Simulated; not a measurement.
Ni: the effect of functional

Ni:

```
Ni
1.0
     2.39805    0.00000    0.00000
    -1.19902    2.07677    0.00000
     0.00000    0.00000    3.98967
Ni
2
Direct
  0.66667 0.33333 0.75000
  0.33333 0.66667 0.25000
```

This isn't the form of Ni at room conditions, which is fcc.

The cell isn't the ideal one: volume scaled by 0.94.

Alike in all runs:

- Program: an electronic-structure code
- Task: single point
- Potentials or basis: all-electron LAPW, scalar-relativistic
- Basis error allowed: 0.001 eV/atom
- k mesh: 12 × 12 × 7
- Occupations: fermi-dirac, width 0.05 eV
- Spin: collinear spin, ferromagnetic start
- Starting moments: [1.0, 1.0] μB

```tsv
functional	cutoff	pressure (GPa)	moment (μB)
LDA	339 eV (chosen from the basis error)	3.3	1.16
PBEsol	338 eV (chosen from the basis error)	12.2	1.24
r2SCAN	338 eV (chosen from the basis error)	?	?
```

Task: What does the run with functional r2SCAN give?

Result: Pressure 14.8 GPa; moment 1.43 μB.

Wall time of the runs with 2 atoms in the input: LDA single point, 30 s; PBEsol single point, 31 s; r2SCAN single point, 62 s. They ran on 2 threads of AMD EPYC 7R43 (Zen 3). The times give a sense of scale, and aren't a controlled comparison. The hosts were shared, and the program was a development build.
